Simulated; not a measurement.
Structure relaxation of ZrSb2

The calculation used DFT PBE, scalar-relativistic, plane waves, PAW.

The start is a database structure of ZrSb2, space group Pnnm (No. 58).

Input of the last, converged step (default PAW datasets):

```yaml
crystal:
  lattice:
    - [10.05032662, 0.0, 0.0]
    - [0.0, 15.05298149, 0.0]
    - [0.0, 0.0, 3.93402915]
  atoms:
    - { symbol: Zr, position: [0.66895404, 0.99302553, 0.5] }
    - { symbol: Zr, position: [0.33104596, 0.00697447, 0.5] }
    - { symbol: Zr, position: [0.16895404, 0.50697447, 0.0] }
    - { symbol: Zr, position: [0.83104596, 0.49302553, 0.0] }
    - { symbol: Zr, position: [0.97989476, 0.74890132, 0.0] }
    - { symbol: Zr, position: [0.02010524, 0.25109868, 0.0] }
    - { symbol: Zr, position: [0.47989476, 0.75109868, 0.5] }
    - { symbol: Zr, position: [0.52010524, 0.24890132, 0.5] }
    - { symbol: Sb, position: [0.88349731, 0.94179344, 0.0] }
    - { symbol: Sb, position: [0.11650269, 0.05820656, 0.0] }
    - { symbol: Sb, position: [0.38349731, 0.55820656, 0.5] }
    - { symbol: Sb, position: [0.61650269, 0.44179344, 0.5] }
    - { symbol: Sb, position: [0.66279129, 0.65910162, 0.0] }
    - { symbol: Sb, position: [0.33720871, 0.34089838, 0.0] }
    - { symbol: Sb, position: [0.16279129, 0.84089838, 0.5] }
    - { symbol: Sb, position: [0.83720871, 0.15910162, 0.5] }
    - { symbol: Sb, position: [0.77131318, 0.80211589, 0.5] }
    - { symbol: Sb, position: [0.22868682, 0.19788411, 0.5] }
    - { symbol: Sb, position: [0.27131318, 0.69788411, 0.0] }
    - { symbol: Sb, position: [0.72868682, 0.30211589, 0.0] }
    - { symbol: Sb, position: [0.98804509, 0.60244193, 0.5] }
    - { symbol: Sb, position: [0.01195491, 0.39755807, 0.5] }
    - { symbol: Sb, position: [0.48804509, 0.89755807, 0.0] }
    - { symbol: Sb, position: [0.51195491, 0.10244193, 0.0] }
basis:
  ecutwfc: 420
kpoints:
  mp_grid: { grid: [4, 4, 10] }
hamiltonian:
  xc: pbe
scf:
  occupations: { method: gaussian, width: 0.1 }
output:
  forces: true
  stress: true
  eigenvalues: true
  write_density: true
  write_potential: true
  elf: true
  volumetric_format: npy
relax:
  adjacent_minimum: "off"
  f_tol: 0.01
  max_steps: 80
  cell: { stress_tol: 0.05 }
```

Launched as:

```bash
dft run input.yaml --threads 4 --pin off --max-ram 10240MiB --backend cpu --events-out ev --progress --plain --runs-dir out
```

Time: 15 min on 4 threads of Arm Neoverse V2, with other jobs on the host, peak memory 5.7 GiB.

The program printed at the end:

```
SCF converged after 4 iterations
Free energy (F): -137236.074533 eV
Harris-Foulkes:  -137236.074533 eV  (|F-HF|=2.91e-11)
Internal energy: -137236.048158 eV  (E = F + TS)
E sigma→0 (E₀):  -137236.061345 eV
Entropy (-TS):   -0.026375 eV (-1.099 meV/atom)
Fermi energy:    12.830097 eV
--- Per-component energies (eV) ---
  E_band       = -2935.073611
  E_kinetic    = 5990.699945
  E_local      = -28515.653921  (includes V_loc(G=0)·N_el)
  E_nonlocal   = 6451.356564
  E_hartree    = 12404.931551
  E_xc         = -3518.147715
  E_vxc        = -3082.473670  (∫ρ·V_xc dr)
  E_paw        = -96857.952279  (= ΣΔE_a)
  E_vpaw       = -8588.866429  (= ΣTr[D̂ρ^β])
  E_aug_tail   = 0.000172  (compensation charges beyond the density's cutoff)
  E_ewald      = -33191.282475
  E_smearing   = -0.026375  (= −TS)
  E_closure    = 0.000000  (closes the sum)
  Σ components = -137236.074533   (vs F -137236.074533, Δ=0.00e0)
--- Forces (eV/Å), atoms counted from 1 ---
  atom   1  Zr    -0.00107275    -0.00248906     0.00000000
  atom   2  Zr     0.00107275     0.00248906     0.00000000
  atom   3  Zr    -0.00107275     0.00248906     0.00000000
  atom   4  Zr     0.00107275    -0.00248906     0.00000000
  atom   5  Zr    -0.00009436     0.00000484     0.00000000
  atom   6  Zr     0.00009436    -0.00000484     0.00000000
  atom   7  Zr    -0.00009436    -0.00000484     0.00000000
  atom   8  Zr     0.00009436     0.00000484     0.00000000
  atom   9  Sb     0.00201415     0.00062959     0.00000000
  atom  10  Sb    -0.00201415    -0.00062959     0.00000000
  atom  11  Sb     0.00201415    -0.00062959     0.00000000
  atom  12  Sb    -0.00201415     0.00062959     0.00000000
  atom  13  Sb    -0.00040636     0.00074365     0.00000000
  atom  14  Sb     0.00040636    -0.00074365     0.00000000
  atom  15  Sb    -0.00040636    -0.00074365     0.00000000
  atom  16  Sb     0.00040636     0.00074365     0.00000000
  atom  17  Sb     0.00030250    -0.00038868     0.00000000
  atom  18  Sb    -0.00030250     0.00038868     0.00000000
  atom  19  Sb     0.00030250     0.00038868     0.00000000
  atom  20  Sb    -0.00030250    -0.00038868     0.00000000
  atom  21  Sb     0.00080516     0.00260313     0.00000000
  atom  22  Sb    -0.00080516    -0.00260313     0.00000000
  atom  23  Sb     0.00080516    -0.00260313     0.00000000
  atom  24  Sb    -0.00080516     0.00260313     0.00000000
  max |Σ_I F_I| component: 1.30e-18 eV/Å
--- Stress (GPa, compression-positive) ---
        0.000788       0.000000       0.000000
        0.000000       0.000612       0.000000
        0.000000       0.000000       0.005396
  P = ⅓ Tr σ = 0.0023 GPa (0.023 kbar)
--- Relaxed structure (5 steps of the walk, 4 accepted, 1 SCFs on fresh bases) ---
  F+E_penalty+E_count = -137236.07453271 eV   max|allowed force component| = 2.603e-3 eV/Å   (the final SCF, on the basis selected at the relaxed cell)
  cell:  # Å, volume = 597.4401 Å³
    - [10.067970, 0.0, 0.0]
    - [0.0, 15.091162, 0.0]
    - [0.0, 0.0, 3.932148]
  atoms:
    - { symbol: Zr, position: [0.668395, 0.993322, 0.5] }
    - { symbol: Zr, position: [0.331605, 0.006678, 0.5] }
    - { symbol: Zr, position: [0.168395, 0.506678, 0.0] }
    - { symbol: Zr, position: [0.831605, 0.493322, 0.0] }
    - { symbol: Zr, position: [0.978935, 0.748976, 0.0] }
    - { symbol: Zr, position: [0.021065, 0.251024, 0.0] }
    - { symbol: Zr, position: [0.478935, 0.751024, 0.5] }
    - { symbol: Zr, position: [0.521065, 0.248976, 0.5] }
    - { symbol: Sb, position: [0.882862, 0.941905, 0.0] }
    - { symbol: Sb, position: [0.117138, 0.058095, 0.0] }
    - { symbol: Sb, position: [0.382862, 0.558095, 0.5] }
    - { symbol: Sb, position: [0.617138, 0.441905, 0.5] }
    - { symbol: Sb, position: [0.660723, 0.657012, 0.0] }
    - { symbol: Sb, position: [0.339277, 0.342988, 0.0] }
    - { symbol: Sb, position: [0.160723, 0.842988, 0.5] }
    - { symbol: Sb, position: [0.839277, 0.157012, 0.5] }
    - { symbol: Sb, position: [0.769715, 0.801748, 0.5] }
    - { symbol: Sb, position: [0.230285, 0.198252, 0.5] }
    - { symbol: Sb, position: [0.269715, 0.698252, 0.0] }
    - { symbol: Sb, position: [0.730285, 0.301748, 0.0] }
    - { symbol: Sb, position: [0.988373, 0.602907, 0.5] }
    - { symbol: Sb, position: [0.011627, 0.397093, 0.5] }
    - { symbol: Sb, position: [0.488373, 0.897093, 0.0] }
    - { symbol: Sb, position: [0.511627, 0.102907, 0.0] }
```

Absolute energies hang on the potentials; compare differences alone.

The result has space group Pnnm (No. 58). Zr on Wyckoff site g (4 atoms of the primitive cell) is coordinated by 8 Sb at 3.01–3.07 Å and 1 Zr at 3.40 Å; around Zr on Wyckoff site g (4 atoms of the primitive cell) lie 8 Sb at 2.96–3.07 Å; around Sb on Wyckoff site g (4 atoms of the primitive cell) lie 3 Sb at 2.94–3.10 Å and 3 Zr at 3.02–3.07 Å; around Sb on Wyckoff site g (4 atoms of the primitive cell) lie 3 Zr at 3.01–3.04 Å and 2 Sb at 3.14 Å (next Zr at 3.49 Å).

Against the elements it lies at -0.57 eV/atom. Energies over the elements count from the elements' standard structures at the same level, with no empirical corrections.

The k mesh leaves about 4 meV/atom of noise in metals. Spin–orbit coupling is left out.

A structure relaxed within its symmetry needn't be a true minimum.